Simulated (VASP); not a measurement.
# NbH2 (Fm-3m) in VASP: a series of runs

Runs on NbH2. Level: PBE. Tasks: single point.

Program: VASP 6.6.1. These are calculated values, not measurements. Logs are shortened: lines on timing, memory, paths and dates and some standing lists are left out, and cuts for length are marked.

### 1 The crystal as given

It takes space group Fm-3m (No. 225, cubic). The conventional cell has a = 4.563 Å, b = 4.563 Å, c = 4.563 Å, α = 90.00°, β = 90.00°, γ = 90.00°. Nb (site symmetry m-3m) has 8 H at 1.98 Å as nearest neighbours. Around H (site symmetry -43m) lie 4 Nb at 1.98 Å.

### 2 Single point, PBE

INCAR reads:

```
SYSTEM = NbH2
PREC     = Accurate       ! precision mode
ENCUT    = 400            ! plane-wave cutoff, eV
EDIFF    = 1E-6           ! SCF threshold, eV
ISMEAR   = 1              ! smearing method
SIGMA    = 0.15           ! smearing width, eV
LREAL    = .FALSE.        ! projectors in reciprocal space
LASPH    = .TRUE.         ! aspherical terms in the spheres
NELM     = 100            ! most SCF steps
ALGO     = Normal         ! electronic algorithm
ISIF     = 2              ! what is computed and relaxed
LWAVE    = .FALSE.        ! write WAVECAR
LCHARG   = .FALSE.        ! write CHGCAR
GGA      = PE             ! functional
ADDGRID  = .FALSE.
```

KPOINTS reads:

```
Automatic mesh
0
G
  13 13 13
  0 0 0
```

POSCAR reads:

```
NbH2
1.0
    0.0000000000      2.2815000000      2.2815000000
    2.2815000000      0.0000000000      2.2815000000
    2.2815000000      2.2815000000      0.0000000000
Nb H
1 2
Direct
    0.0024570000     -0.0038000000      0.0209360000
    0.7672060000      0.7617910000      0.7088750000
    0.2412590000      0.2701910000      0.2390720000
```

Potentials or basis: VASP PAW PBE potentials, release 64 (Nb_sv, H).

Command:

```console
$ cat potpaw_PBE.64/Nb_sv/POTCAR potpaw_PBE.64/H/POTCAR > POTCAR
$ mpirun -np 1 vasp_std > vasp.out
```

OUTCAR:

```text
SYSTEM = NbH2
   PREC = Accurate
   ENCUT = 400
   EDIFF = 1E-6
   ISMEAR = 1
   LREAL = .FALSE.
   LASPH = .TRUE.
   NELM = 100
   ISIF = 2
   GGA = PE

 Found   1099 irreducible k-points:

 Following reciprocal coordinates:
            Coordinates               Weight
  0.000000  0.000000  0.000000      1.000000
  0.076923  0.000000  0.000000      2.000000
  0.000000  0.076923  0.000000      2.000000
  0.000000  0.000000  0.076923      2.000000
  0.076923  0.076923  0.076923      2.000000
  0.153846  0.000000  0.000000      2.000000
   k-points           NKPTS =   1099   k-points in BZ     NKDIM =   1099   number of bands    NBANDS=     11
   number of dos      NEDOS =    301   number of ions     NIONS =      3
   total plane-waves  NPLWV =  13824
   dimension x,y,z NGX =    24 NGY =   24 NGZ =   24
   dimension x,y,z NGXF=    48 NGYF=   48 NGZF=   48
   ions per type =               1   2
   NGX,Y,Z   is equivalent  to a cutoff of  12.37, 12.37, 12.37 a.u.
   NGXF,Y,Z  is equivalent  to a cutoff of  24.73, 24.73, 24.73 a.u.
 SYSTEM =  NbH2
   PREC   = accura    normal or accurate (medium, high low for compatibility)
   ISTART =      0    job   : 0-new  1-cont  2-samecut
   ICHARG =      2    charge: 1-file 2-atom 10-const
   ISPIN  =      1    spin polarized calculation?
   LNONCOLLINEAR =      F non collinear calculations
   LSORBIT =      F    spin-orbit coupling
   LASPH  =      T    aspherical Exc in radial PAW
   ENCUT  =  400.0 eV  29.40 Ry    5.42 a.u.   5.26  5.26  5.26*2*pi/ulx,y,z
   NELM   =    100;   NELMIN=  2; NELMDL= -5     # of ELM steps
   EDIFF  = 0.1E-05   stopping-criterion for ELM
   LREAL  =      F    real-space projection
[... 7 lines left out ...]
   TEBEG  =    0.0;   TEEND  =   0.0 temperature during run
   PSTRESS=    0.0 pullay stress
   NELECT =      15.0000    total number of electrons
   NUPDOWN=      -1.0000    fix difference up-down
   EMIN   =  10.00;   EMAX   =-10.00  energy-range for DOS
   EFERMI =   0.00;   METHOD = LEGACY
   ISMEAR =     1;   SIGMA  =   0.15  broadening in eV -4-tet -1-fermi 0-gaus
   EFERMI_NEDOS =   21; number of points for ismear=-14 and -15
   IALGO  =     38    algorithm
   IMIX   =      4    mixing-type and parameters
     AMIX     =   0.40;   BMIX     =  1.00
     AMIX_MAG =   1.60;   BMIX_MAG =  1.00
  volume/ion in A,a.u.               =       7.92        53.43
  Fermi-wavevector in a.u.,A,eV,Ry     =   1.404564  2.654241 26.841563  1.972799
  Thomas-Fermi vector in A             =   2.527113
   LORBIT       =      0    0 simple, 1 ext, 2 COOP (PROOUT), +10 PAW based schemes
   GGA     = PE    functional components
   LHFCALC =     F    Hartree Fock is set to
   AEXX    =    0.0000 exact exchange contribution
   IVDW    =     0    specifies the selected vdW correction
   LEPSILON=     F    determine dielectric tensor
   LRPA    =     F    only Hartree local field effects (RPA)
 non-spin polarized calculation
 Methfessel and Paxton  Order N= 1 SIGMA  =   0.15
  energy-cutoff  :      400.00
  volume of cell :       23.75
 maximum number of plane-waves:       444
 NGX is ok and might be reduce to    24
   NGX = 11   NGY = 11   NGZ = 11

 number of electron      15.0000000 magnetization

 Free energy of the ion-electron system (eV)
  ---------------------------------------------------
  ext. energy  EPLUGINS =         0.00000000
  ---------------------------------------------------
  free energy    TOTEN  =       -17.61382028 eV

  energy without entropy =      -17.61321440  energy(sigma->0) =      -17.61361832

 E-fermi :   9.9453     XC(G=0): -12.0143

 val. band max:        9.9408131944   @ k =  -0.2308   0.4615  -0.2308
 cond. band min:       9.9489746366   @ k =   0.3077  -0.4615  -0.4615
 fundamental gap:      0.0081614422
 Fermi energy:         9.9452953229

 k-point     1 :       0.0000    0.0000    0.0000
  band No.  band energies     occupation
      1     -45.4626      2.00000
      2     -21.2532      2.00000
      3     -21.2385      2.00000
      4     -21.2308      2.00000
      5      -0.7071      2.00000
      6       7.5627      2.00000
      7       8.6344      2.00000
      8       8.6591      2.00000
      9       9.8790      1.67352
     10      11.2085     -0.00000
     11      11.2147     -0.00000

 k-point     2 :       0.0769    0.0000    0.0000
  band No.  band energies     occupation
      1     -45.4578      2.00000
      2     -21.2757      2.00000
      3     -21.2547      2.00000
      4     -21.2429      2.00000
      5      -0.5542      2.00000
      6       6.9396      2.00000
      7       8.6202      2.00000
      8       8.7183      2.00000
      9      10.8010     -0.00000
     10      11.1419     -0.00000
     11      11.1500     -0.00000

 k-point     3 :       0.0000    0.0769    0.0000
  band No.  band energies     occupation
      1     -45.4578      2.00000
      2     -21.2841      2.00000
      3     -21.2538      2.00000
      4     -21.2363      2.00000
      5      -0.5473      2.00000
      6       6.8954      2.00000
      7       8.6339      2.00000
      8       8.7401      2.00000
      9      10.8245     -0.00000
     10      11.1415     -0.00000
     11      11.1470     -0.00000

 k-point     4 :       0.0000    0.0000    0.0769
  band No.  band energies     occupation
      1     -45.4577      2.00000
      2     -21.2952      2.00000
      3     -21.2437      2.00000
      4     -21.2358      2.00000
      5      -0.5420      2.00000
      6       6.8362      2.00000
      7       8.7189      2.00000
      8       8.7372      2.00000
      9      10.8152     -0.00000
     10      11.1385     -0.00000
     11      11.1439     -0.00000

 k-point     5 :       0.0769    0.0769    0.0769
  band No.  band energies     occupation
      1     -45.4578      2.00000
      2     -21.2796      2.00000
      3     -21.2557      2.00000
      4     -21.2383      2.00000
      5      -0.5513      2.00000
      6       6.9148      2.00000
      7       8.6428      2.00000
      8       8.7227      2.00000
      9      10.8049     -0.00000
     10      11.1430     -0.00000
     11      11.1479     -0.00000

 k-point     6 :       0.1538    0.0000    0.0000
  band No.  band energies     occupation
      1     -45.4446      2.00000
      2     -21.3848      2.00000
      3     -21.2703      2.00000
      4     -21.2566      2.00000
      5      -0.1224      2.00000
      6       5.9304      2.00000
      7       8.7818      2.00000
      8       8.8996      2.00000
      9      11.0180     -0.00000
     10      11.0433     -0.00000
     11      12.3666     -0.00000

 [... further k-points ...]

------------------------ aborting loop because EDIFF is reached ----------------------------------------

  FORCE on cell =-STRESS in cart. coord.  units (eV):
  Direction    XX          YY          ZZ          XY          YZ          ZX
  --------------------------------------------------------------------------------------
  -------------------------------------------------------------------------------------
  Total       -0.0119121     -0.0781122      0.0290779      0.3560080     -0.5396376     -0.1730523
  in kB       -0.8035392     -5.2691206      1.9614708     24.0147941    -36.4016745    -11.6733777
  external PRESSURE =      -1.3703963 kB  Pullay stress =       0.0000000 kB

 VOLUME and BASIS-vectors are now :
 -----------------------------------------------------------------------------
  energy-cutoff  :      400.00
  volume of cell :       23.75
      direct lattice vectors                 reciprocal lattice vectors
     0.000000000  2.281500000  2.281500000    -0.219154065  0.219154065  0.219154065
     2.281500000  0.000000000  2.281500000     0.219154065 -0.219154065  0.219154065
     2.281500000  2.281500000  0.000000000     0.219154065  0.219154065 -0.219154065

 POSITION                                       TOTAL-FORCE (eV/Angst)
 -----------------------------------------------------------------------------------
      2.32060      0.05337      2.27844        -0.634376     -1.008355      0.615142
      3.35532      3.36768      3.48841         0.668250      0.622766     -0.548517
      1.16188      1.09588      1.16687        -0.033874      0.385590     -0.066626
 -----------------------------------------------------------------------------------
    total drift:                                0.000011     -0.000036      0.000025

  FREE ENERGIE OF THE ION-ELECTRON SYSTEM (eV)
  ---------------------------------------------------
  free  energy   TOTEN  =       -17.6138202793 eV

  energy  without entropy=      -17.6132144008  energy(sigma->0) =      -17.61361832
```

Wall time 2.2 min (1 thread of Intel Xeon Platinum 8259CL at 2.50GHz (Skylake/Cascade Lake), shared host); peak memory 0.33 GiB.

The run converged, but some of its settings lie outside the range that counts as converged, so its numbers aren't taken as properties of the crystal.

Results:

```
Free energy            : -17.6138 eV
Pressure               : -0.1 GPa
Largest force          : 1.341 eV/Å
Band gap on the k mesh : none (metal or under the smearing width)
```

### 3 Single point, PBE

Changes to INCAR since step 2:

```diff
@@ -2,3 +2,3 @@
 PREC     = Accurate       ! precision mode
-ENCUT    = 400            ! plane-wave cutoff, eV
+ENCUT    = 450            ! plane-wave cutoff, eV
 EDIFF    = 1E-6           ! SCF threshold, eV
```

KPOINTS is that of step 2.

POSCAR reads:

```
NbH2
1.0
    0.0000000000      2.2815000000      2.2815000000
    2.2815000000      0.0000000000      2.2815000000
    2.2815000000      2.2815000000      0.0000000000
Nb H
1 2
Direct
    0.0000000000      0.0000000000      0.0000000000
    0.7500000000      0.7500000000      0.7500000000
    0.2500000000      0.2500000000      0.2500000000
```

Potentials or basis: VASP PAW PBE potentials, release 64 (Nb_sv, H).

Command:

```console
$ cat potpaw_PBE.64/Nb_sv/POTCAR potpaw_PBE.64/H/POTCAR > POTCAR
$ mpirun -np 1 vasp_std > vasp.out
```

Run time: 13 s. Hardware: 1 thread of Intel Xeon Platinum 8259CL at 2.50GHz (Skylake/Cascade Lake), shared host; peak memory 0.14 GiB.

These settings aren't checked as converged: the numbers below hold their error.

What came out:

```
Free energy            : -17.7193 eV
Pressure               : -1.1 GPa
Band gap on the k mesh : none (metal or under the smearing width)
```

### 4 For comparison

An earlier run on the cell as given: functional PBE; potentials or basis VASP PAW PBE potentials, release 64 (Nb_sv, H); cutoff 520 eV; k mesh 10 × 10 × 10; occupations fermi-dirac, width 0.05 eV; no spin polarisation.

- Pressure: -0.9 GPa
- Band gap on the k mesh: none (metal or under the smearing width)
